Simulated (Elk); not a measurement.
## NaF (Villiaumite) under changes of volume

One of the cells (12.737 Å³/atom); the others are scaled copies at fixed shape and fractional positions:

```
CELL_PARAMETERS angstrom
0.00000 2.33536 2.33536
2.33536 0.00000 2.33536
2.33536 2.33536 0.00000
ATOMIC_POSITIONS crystal
Na 0.00000 0.00000 0.00000
F 0.50000 0.50000 0.50000
```

* Program: Elk 11.2.3 (patched build)
* Functional: PBEsol
* Potentials or basis: APW+lo converged
* rgkmax: 10
* k mesh: 10 × 10 × 10
* Occupations: fermi-dirac, width 0.05 eV
* Spin: no spin polarisation

```tsv
volume (Å³/atom)	energy over the lowest point (meV/atom)	gap on the mesh (eV)
11.738	5.67	6.48
11.988	1.91	6.36
12.237	0.00	6.25
12.737	0.92	6.05
12.987	?	?
13.236	7.11	5.86
```

Q: What does the run at 12.987 Å³/atom give?

A: Energy over the lowest point 3.43 meV/atom; gap on the mesh 5.95 eV.

Worked out: A Birch-Murnaghan fit of order 3 (a polynomial in V^(-2/3)) to the other rows has its minimum at 12.41 Å³/atom with B0 = V·E''(V) = 49 GPa and B' = 4.6. It gives 3.43 meV/atom at 12.987 Å³/atom, against the run's 3.43. A straight line through the other rows of the gap, of slope -5.13 eV per unit of ln V (its deformation potential), gives 5.95 eV, against the run's 5.95.

Energies are extrapolated to zero smearing.

A mesh can miss the band edges.

Run times: 6 timed runs behind this (PBEsol equation of state; inputs of 2 atoms) took 21 to 25 s of wall time each (median 23 s), on 4 threads of AMD EPYC 7R43 (Zen 3). Launch command: `OMP_NUM_THREADS=4 elk`. The hosts were shared with other jobs, which can slow a run.
